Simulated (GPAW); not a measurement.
# Na3N (P6/mmm) in GPAW: convergence with k mesh

Aim: find how far k mesh must go before the results for Na3N settle, at PBE. This setting moves, with any that are tied to it; all else stays.

Everything below comes from runs of GPAW 26.7.0. Logs are shortened: lines on timing, memory, paths and dates and some standing lists are left out, and cuts for length are marked. The log counts tension as positive stress, the text compression.

## 1. Starting point

The structure is hexagonal, space group P6/mmm (No. 191). Conventional cell: a = 4.485 Å, b = 4.485 Å, c = 4.759 Å, α = 90.00°, β = 90.00°, γ = 120.00°. Na (site symmetry 6/mmm) is surrounded by 2 N at 2.38 Å. Na (site symmetry -6m2) is surrounded by 3 Na at 2.59 Å and 3 N at 2.59 Å. N (site symmetry 6/mmm) has 8 Na at 2.38 to 2.59 Å as nearest neighbours.

The cell comes from a database or a generator and needn't be the stable form of this composition.

## 2. With k mesh 2 × 2 × 2

run.py reads:

```python
from ase.dft.bandgap import bandgap
from ase.io import read, write
from ase.units import GPa
from gpaw import GPAW, PW

atoms = read('POSCAR')

calc = GPAW(mode=PW(800),
            xc='PBE',
            kpts={'size': (2, 2, 2), 'gamma': True},
            occupations={'name': 'fermi-dirac', 'width': 0.05},
            nbands=25,
            convergence={'density': 1e-05, 'energy': 1e-05},
            maxiter=100,
            txt='gpaw.txt')
atoms.calc = calc
energy = atoms.get_potential_energy()
forces = atoms.get_forces()
stress = atoms.get_stress()
calc.write('gs.gpw')
write('result.traj', atoms)
print(f'Energy: {energy:.6f} eV')
print('Forces (eV/A):')
print(forces.round(4))
print('Stress (GPa):', (stress / GPa).round(3))
print('Fermi level:', round(calc.get_fermi_level(), 4), 'eV')
print(f'Gap: {bandgap(calc)[0]:.4f} eV, direct: {bandgap(calc, direct=True)[0]:.4f} eV')
```

POSCAR reads:

```
Na3N
1.0
    4.4849522742      0.0000000000      0.0000000000
   -2.2424761371      3.8840826042      0.0000000000
    0.0000000000      0.0000000000      4.7592360000
Na N
3 1
Direct
    0.0000000000      0.0000000000      0.5000000000
    0.6666666667      0.3333333333      0.0000000000
    0.3333333333      0.6666666667      0.0000000000
    0.0000000000      0.0000000000      0.0000000000
```

Potentials or basis: GPAW PAW data sets (gpaw-data 1.2.1), pw.

The run is started by

```sh
$ OMP_NUM_THREADS=1 python run.py
```

Run time: 12 s. Hardware: 1 thread of Arm Neoverse V1, shared host; peak memory 0.19 GiB.

Results:

| Quantity | Value |
| --- | --- |
| Free energy | -10.9905 eV |
| Pressure | 0.1 GPa |
| Band gap on the k mesh | none (metal or under the smearing width) |

## 3. With k mesh 3 × 3 × 3

Edit run.py of step 2 so:

```diff
@@ -9,3 +9,3 @@
             xc='PBE',
-            kpts={'size': (2, 2, 2), 'gamma': True},
+            kpts={'size': (3, 3, 3), 'gamma': True},
             occupations={'name': 'fermi-dirac', 'width': 0.05},
```

POSCAR is that of step 2.

Potentials or basis: GPAW PAW data sets (gpaw-data 1.2.1), pw.

The run is started by

```sh
$ OMP_NUM_THREADS=1 python run.py
```

Run time: 15 s. Hardware: 1 thread of Arm Neoverse V1, shared host; peak memory 0.19 GiB.

What came out:

| Item | Value |
| --- | --- |
| Free energy | -11.2806 eV |
| Pressure | -0.2 GPa |
| Band gap on the k mesh | none (metal or under the smearing width) |

## 4. With k mesh 4 × 4 × 3

Edit run.py of step 3 so:

```diff
@@ -9,3 +9,3 @@
             xc='PBE',
-            kpts={'size': (3, 3, 3), 'gamma': True},
+            kpts={'size': (4, 4, 3), 'gamma': True},
             occupations={'name': 'fermi-dirac', 'width': 0.05},
```

POSCAR is that of step 3.

The run is started by

```sh
$ OMP_NUM_THREADS=1 python run.py
```

Wall time 19 s (1 thread of Arm Neoverse V1, shared host); peak memory 0.19 GiB.

The run converged. Its results:

```
Free energy            : -11.2957 eV
Pressure               : -0.2 GPa
Band gap on the k mesh : none (metal or under the smearing width)
```

## 5. With k mesh 5 × 5 × 4

Edit run.py of step 4 so:

```diff
@@ -9,3 +9,3 @@
             xc='PBE',
-            kpts={'size': (4, 4, 3), 'gamma': True},
+            kpts={'size': (5, 5, 4), 'gamma': True},
             occupations={'name': 'fermi-dirac', 'width': 0.05},
```

POSCAR is that of step 4.

The run is started by

```sh
$ OMP_NUM_THREADS=1 python run.py
```

It took 34 s on 1 thread of Arm Neoverse V1, shared host; peak memory 0.21 GiB.

It converged, with:

* Free energy: -11.3049 eV
* Pressure: -0.2 GPa
* Band gap on the k mesh: none (metal or under the smearing width)

## 6. With k mesh 6 × 6 × 5

Edit run.py of step 5 so:

```diff
@@ -9,3 +9,3 @@
             xc='PBE',
-            kpts={'size': (5, 5, 4), 'gamma': True},
+            kpts={'size': (6, 6, 5), 'gamma': True},
             occupations={'name': 'fermi-dirac', 'width': 0.05},
```

POSCAR is that of step 5.

Potentials or basis: GPAW PAW data sets (gpaw-data 1.2.1), pw.

The run is started by

```sh
$ OMP_NUM_THREADS=1 python run.py
```

It took 45 s on 1 thread of Arm Neoverse V1, shared host; peak memory 0.22 GiB.

Results (log left out):

* Free energy: -11.3065 eV
* Pressure: -0.2 GPa
* Band gap on the k mesh: none (metal or under the smearing width)

## 7. With k mesh 8 × 8 × 6

Edit run.py of step 6 so:

```diff
@@ -9,3 +9,3 @@
             xc='PBE',
-            kpts={'size': (6, 6, 5), 'gamma': True},
+            kpts={'size': (8, 8, 6), 'gamma': True},
             occupations={'name': 'fermi-dirac', 'width': 0.05},
```

POSCAR is that of step 6.

The run is started by

```sh
$ OMP_NUM_THREADS=1 python run.py
```

Wall time 78 s (1 thread of Arm Neoverse V1, shared host); peak memory 0.28 GiB.

The run converged. Its results:

```
Free energy            : -11.3067 eV
Pressure               : -0.2 GPa
Band gap on the k mesh : none (metal or under the smearing width)
```

## 8. With k mesh 9 × 9 × 8

Edit run.py of step 7 so:

```diff
@@ -9,3 +9,3 @@
             xc='PBE',
-            kpts={'size': (8, 8, 6), 'gamma': True},
+            kpts={'size': (9, 9, 8), 'gamma': True},
             occupations={'name': 'fermi-dirac', 'width': 0.05},
```

POSCAR is that of step 7.

Potentials or basis: GPAW PAW data sets (gpaw-data 1.2.1), pw.

The run is started by

```sh
$ OMP_NUM_THREADS=1 python run.py
```

gpaw.txt:

```text
__  _  _
 | _ |_)|_||  |
 |__||  | ||/\| - 26.7.0

Input parameters:
  mode=PW(ecut=800.0),
  convergence={'density': 1e-05, 'energy': 1e-05},
  kpts=MonkhorstPack(size=(9, 9, 8), gamma=True),
  maxiter=100,
  nbands=25,
  occupations=Occupations(name='fermi-dirac', width=0.05),
  xc=XC(name='PBE')

Diagonalizing LCAO Hamiltonian
Converting LCAO to pw mode

       Na

         Na  Na
       N

Atoms  # Å, Bohr magnetons
|   | symbol |         x |        y |        z |    initial magnetic moments |
|---|--------|-----------|----------|----------|-----------------------------|
| 0 |     Na |  0.000000 | 0.000000 | 2.379618 | ( 0.0000,  0.0000,  0.0000) |
| 1 |     Na |  2.242476 | 1.294694 | 0.000000 | ( 0.0000,  0.0000,  0.0000) |
| 2 |     Na | -0.000000 | 2.589388 | 0.000000 | ( 0.0000,  0.0000,  0.0000) |
| 3 |      N |  0.000000 | 0.000000 | 0.000000 | ( 0.0000,  0.0000,  0.0000) |

Unit cell  # Å
| periodic |         x |        y |        z |  lengths |     angles |
|----------|-----------|----------|----------|----------|------------|
|      yes |  4.484952 | 0.000000 | 0.000000 | 4.484952 |  90.000000 |
|      yes | -2.242476 | 3.884083 | 0.000000 | 4.484952 |  90.000000 |
|      yes |  0.000000 | 0.000000 | 4.759236 | 4.759236 | 120.000000 |

Number of symmetries: 24
Symmetry operations  # r_c * U_cc + t_c -> r_c
|    | kind |            matrix            |
|----|------|------------------------------|
|  0 |  σ   |  1, 1, 0,  0,-1, 0,  0, 0, 1 |
|  1 |  C2  |  1, 1, 0,  0,-1, 0,  0, 0,-1 |
|  2 |  C6  |  1, 1, 0, -1, 0, 0,  0, 0, 1 |
|  3 |  S6  |  1, 1, 0, -1, 0, 0,  0, 0,-1 |
|  4 |  E   |  1, 0, 0,  0, 1, 0,  0, 0, 1 |
|  5 |  σ   |  1, 0, 0,  0, 1, 0,  0, 0,-1 |
|  6 |  σ   |  1, 0, 0, -1,-1, 0,  0, 0, 1 |
|  7 |  C2  |  1, 0, 0, -1,-1, 0,  0, 0,-1 |
|  8 |  σ   |  0, 1, 0,  1, 0, 0,  0, 0, 1 |
|  9 |  C2  |  0, 1, 0,  1, 0, 0,  0, 0,-1 |
| 10 |  C3  |  0, 1, 0, -1,-1, 0,  0, 0, 1 |
| 11 |  S3  |  0, 1, 0, -1,-1, 0,  0, 0,-1 |
| 12 |  C6  |  0,-1, 0,  1, 1, 0,  0, 0, 1 |
| 13 |  S6  |  0,-1, 0,  1, 1, 0,  0, 0,-1 |
| 14 |  σ   |  0,-1, 0, -1, 0, 0,  0, 0, 1 |
| 15 |  C2  |  0,-1, 0, -1, 0, 0,  0, 0,-1 |
| 16 |  σ   | -1, 0, 0,  1, 1, 0,  0, 0, 1 |
[... 122 lines left out ...]
occupation numbers:
  Fermi-Dirac:
    width: 0.0500  # eV

poisson solver:
  ecut: 6400.0  # eV

xc functional:
  name: PBE with 2 nearest neighbor stencil

convergence criteria:
- Maximum integral of absolute [dens]ity change: 1e-05 electrons / valence electron
- Maximum [total energy] change in last 3 cyles: 1e-05 eV / valence electron
- Maximum integral of absolute [eigenst]ate change: 4e-08 eV^2 / valence electron
maximum number of iterations: 100

SCF iterations
|iter     | |      energy | eigst |  dens |
|---------|-|-------------|-------|-------|
|iter:   1| |  -14.344918 | -0.40 |       |
|iter:   2| |  -13.217571 | -2.05 | -0.90 |
|iter:   3| |  -11.467068 | -1.56 | -0.97 |
|iter:   4| |  -11.354877 | -2.40 | -1.48 |
|iter:   5| |  -11.312763 | -2.83 | -1.60 |
|iter:   6| |  -11.304884 | -4.08 | -2.11 |
|iter:   7| |  -11.304984 | -5.11 | -2.73 |
|iter:   8| |  -11.304902c| -6.09 | -3.04 |
|iter:   9| |  -11.304902c| -7.90c| -4.33 |
|iter:  10| |  -11.304902c| -7.83c| -4.77 |
|iter:  11| |  -11.304901c| -8.71c| -5.43c|

Converged in 11 steps
Energy contributions relative to reference atoms: (reference = -14737.552997)

Energy contributions:
  Kinetic:          13.410960
  Coulomb:         -10.660134
  Zero:             -0.017664
  External:          0.000000
  Xc:              -14.036036
  Entropy:          -0.004056
  Spinorbit:         0.000000
  ----------------------------
  Free energy:     -11.306929
  Extrapolated:    -11.304901

dipole moment: (-7.685825, -13.312239, -20.763693)  # |e|*Ang

Fermi level: 0.842
Eigenvalues  # (at kpt = [0.000, 0.000, 0.000])
| band index |      eig [eV] | occ [0-2] |
|------------|---------------|-----------|
|          0 |       -22.994 |     2.000 |
|        ... |               |           |
|          6 |       -22.391 |     2.000 |
|          7 |       -22.391 |     2.000 |
|          8 |       -22.173 |     2.000 |
|          9 |       -10.344 |     2.000 |
|         10 |        -0.052 |     2.000 |
|         11 |         0.414 |     2.000 |
[... 8 lines left out ...]
|         20 |        10.514 |     0.000 |
|         21 |        12.359 |     0.000 |
|        ... |               |           |
|         24 |        13.887 |     0.000 |

No gap
No difference between direct/indirect transitions

Forces  # eV/Ang
|        x |        y |       z |
|----------|----------|---------|
|  0.00000 | -0.00000 | 0.00000 |  # Na   0
|  0.00000 |  0.00000 | 0.00000 |  # Na   1
| -0.00000 |  0.00000 | 0.00000 |  # Na   2
|  0.00000 |  0.00000 | 0.00000 |  # N    3

Stress tensor  # eV/Ang^3
|         x |         y |        z |
|-----------|-----------|----------|
|  0.001747 | -0.000000 | 0.000000 |
| -0.000000 |  0.001747 | 0.000000 |
|  0.000000 |  0.000000 | 0.001007 |

# Writing to gs.gpw (mode='')
```

It took 1.9 min on 1 thread of Arm Neoverse V1, shared host; peak memory 0.33 GiB.

Results:

```
Free energy            : -11.3069 eV
Pressure               : -0.2 GPa
Band gap on the k mesh : none (metal or under the smearing width)
```

## 9. Result

| k mesh | energy less the tightest run, at zero smearing (meV/atom) | pressure (GPa) | SCF cycles | CPU time (s) | peak memory (GiB) |
| --- | --- | --- | --- | --- | --- |
| 2 × 2 × 2 | 83.33 | 0.12 | 11 | 12 | 0.19 |
| 3 × 3 × 3 | 7.84 | -0.25 | 11 | 15 | 0.19 |
| 4 × 4 × 3 | 3.42 | -0.23 | 11 | 19 | 0.19 |
| 5 × 5 × 4 | 0.60 | -0.25 | 11 | 34 | 0.21 |
| 6 × 6 × 5 | 0.01 | -0.25 | 11 | 45 | 0.22 |
| 8 × 8 × 6 | 0.01 | -0.24 | 11 | 78 | 0.28 |
| 9 × 9 × 8 | 0.00 | -0.24 | 11 | 110 | 0.33 |

Against the tightest run, the energy stays within 1 meV/atom from 5 × 5 × 4 on; the pressure stays within 0.1 GPa from 3 × 3 × 3 on. Meshes of other sizes hit other points, so gaps and Fermi surfaces needn't settle smoothly. The tightest run that finished is the yardstick and may itself not be fully converged.
